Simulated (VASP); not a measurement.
GePt2:

```xyz
9
Lattice="6.7440 0.0000 0.0000 -3.3720 5.8405 0.0000 0.0000 0.0000 3.5410" Properties=species:S:1:pos:R:3 pbc="T T T"
Ge    3.3720    1.9468    0.0000
Ge    0.0000    3.8936    0.0000
Ge    0.0000    0.0000    1.7705
Pt    4.1935    0.0000    1.7705
Pt    1.2752    2.2088    1.7705
Pt   -2.0967    3.6317    1.7705
Pt   -0.9545    1.6533    0.0000
Pt    2.4175    4.1872    0.0000
Pt    1.9090    0.0000    0.0000
```

The cell comes from a database or a generator and needn't be the stable form of this composition.

- Program: VASP 6.6.1
- Task: relaxation of cell and atoms
- Functional: PBE
- Potentials or basis: VASP PAW PBE potentials, release 64 (Ge_d, Pt)
- Cutoff: 600 eV
- k mesh: 3 × 3 × 6
- Occupations: gaussian, width 0.1 eV
- Spin: no spin polarisation

At the start: pressure 4.8 GPa; volume 15.50 Å³/atom.

**Question.** Where does the relaxation end?

**Answer.** Over 12 steps the energy falls by 7.8 meV/atom and the volume is 15.86 Å³/atom (+2.3 %); space group P-62m (No. 189, to 0.05 Å).

The path:
```tsv
step	energy change (eV)	largest force (eV/Å)	pressure (GPa)	volume (Å³)
1	0.0000	0.0457	4.84	139.47
2	0.1157	0.2306	-7.96	149.13
3	-0.0512	0.0893	-0.25	142.83
4	-0.0512	0.0876	-0.10	142.75
5	-0.0555	0.0809	-0.10	142.66
6	-0.0605	0.0697	-0.03	142.49
7	-0.0621	0.1148	0.21	142.13
8	-0.0629	0.0976	0.12	142.26
9	-0.0658	0.0792	-0.22	142.56
10	-0.0680	0.0543	-0.72	143.04
11	-0.0692	0.0428	-0.52	142.90
12	-0.0702	0.0260	-0.22	142.71
```

Final structure:
```
CELL_PARAMETERS angstrom
6.87337 0.00000 0.00000
-3.43668 5.95251 0.00000
0.00000 0.00000 3.48801
ATOMIC_POSITIONS crystal
Ge 0.66667 0.33333 0.00000
Ge 0.33333 0.66667 0.00000
Ge 0.00000 0.00000 0.50000
Pt 0.62664 0.00000 0.50000
Pt 0.37336 0.37336 0.50000
Pt 0.00000 0.62664 0.50000
Pt 0.00000 0.28937 0.00000
Pt 0.71063 0.71063 0.00000
Pt 0.28937 0.00000 0.00000
```

Run time: the PBE cell relaxation behind this (9 atoms in its input) needed 10 min on one MPI rank of Intel Xeon 6975P-C (Granite Rapids). Command: `mpirun -np 1 vasp_std > vasp.out`. The host was shared, so the time is rough.
